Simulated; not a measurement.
The system is GaGeTe.

```
Te Ge Ga
1.0
     2.03608    1.17553   12.00491
    -2.03608    1.17553   12.00491
     0.00000   -2.35107   12.00491
Te Ge Ga
2 2 2
Direct
  0.88637 0.88637 0.88637
  0.11363 0.11363 0.11363
  0.67776 0.67776 0.67776
  0.32224 0.32224 0.32224
  0.74541 0.74541 0.74541
  0.25459 0.25459 0.25459
```

The cell is a database's computed one.

Base run:

- Program: an electronic-structure code
- Functional: PBEsol
- Potentials or basis: all-electron LAPW, scalar-relativistic
- Cutoff: 299 eV
- Density cutoff: 1195 eV
- Basis error allowed: 0.002 eV/atom
- k mesh: 8 × 8 × 8
- Occupations: fermi-dirac, width 0.05 eV
- Spin: no spin polarisation

Its results: band gap on the k mesh 0.22 eV, direct; pressure -0.6 GPa; largest force 0.027 eV/Å.

Q: After a change of settings the same cell gave: band gap on the k mesh 0.11 eV, direct; pressure -2.1 GPa; largest force 0.130 eV/Å. Which change was it?
A. k mesh from 8 × 8 × 8 to 5 × 5 × 5; occupations from fermi-dirac, width 0.05 eV to fermi-dirac, width 0.03 eV
B. functional from PBEsol to LDA
C. functional from PBEsol to r2SCAN
D. basis error allowed from 0.002 eV/atom to 0.001 eV/atom

A: B.

LDA binds more tightly than PBEsol, so the same cell stands under less pressure.

Caveats: spin-orbit coupling is left out, which moves the levels of the heavy elements.

Not every run made on this cell is shown here.

Run times: 6 timed runs behind this (inputs of 6 atoms) took 21 s to 49 min of wall time each (median 38 s), on 4 threads of various AMD EPYC and Intel Xeon processors. For example: LDA band structure, 21 s; PBEsol band structure, 21 s; r2SCAN band structure, 23 s; PBEsol single point (2 runs), 52 to 55 s each. The times give a sense of scale, and aren't a controlled comparison. The hosts were shared, so the times are rough. The program was a development build.
